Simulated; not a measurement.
**How much do the gradients of SnS depend on the method?**

Cell: a Materials Project structure (computed, not necessarily an observed phase), ions relaxed with PBE at fixed cell.

Space group Pnma (No. 62); a = 11.3920, b = 3.9569, c = 4.5328 Å.

| site | Wyckoff | site symmetry | x | y | z |
| --- | --- | --- | --- | --- | --- |
| Sn | 4c | .m. | 0.6204 | 0.2500 | 0.3629 |
| S | 4c | .m. | 0.3503 | 0.2500 | 0.0244 |

One atom of each set is listed.

First run. The numbers come from a DFT calculation (PBE, plane waves and PAW, scalar-relativistic, 420 eV cutoff, Γ-centred 3×8×7 k-points, Fermi–Dirac smearing 0.01 eV).

```json
{"site": "Sn", "V_zz (10²¹ V/m²)": "-11.54", "η": "0.36"}
{"site": "S", "V_zz (10²¹ V/m²)": "-3.79", "η": "0.09"}
```

Second run. The same atoms and settings, except that the functional is r2SCAN and the cutoff is 500 eV.

Q: What does the second run give?

A: 

```tsv
site	V_zz	η	change of V_zz
Sn	-12.75	0.33	-1.21
S	-4.00	0.08	-0.21
```

The largest change of V_zz is on Sn, from -11.54 to -12.75. In per cent, |V_zz| changes by +10 on Sn, +6 on S (all sites that start above 0.5). Isomer shifts (Sn against SnO₂, from the density at the nucleus and a line fitted to measured compounds for each functional; the lines scatter by about 0.1 mm/s, so smaller changes between functionals mean little): Sn 3.31 → 3.34 mm/s.

Without spin–orbit coupling (the program notes it for Sn) the gradients can shift by some per cent, and by up to a factor of two, as the program warns.
For the second run: With these PAW files V_zz is typically within 2 to 3 % of all-electron values, but misses above 10 % occur on Sn.

Run times: of two timed runs behind this (inputs of 8 atoms), the shorter needed 2.5 min of wall time and the longer 2.8 min, on one thread of Arm Neoverse N1. Launch command: `dft run input.yaml --threads 1 --pin off --max-ram 3072MiB --backend cpu --events-out ev --progress --plain --runs-dir out`. The hosts were shared with other jobs. The program was a development build.
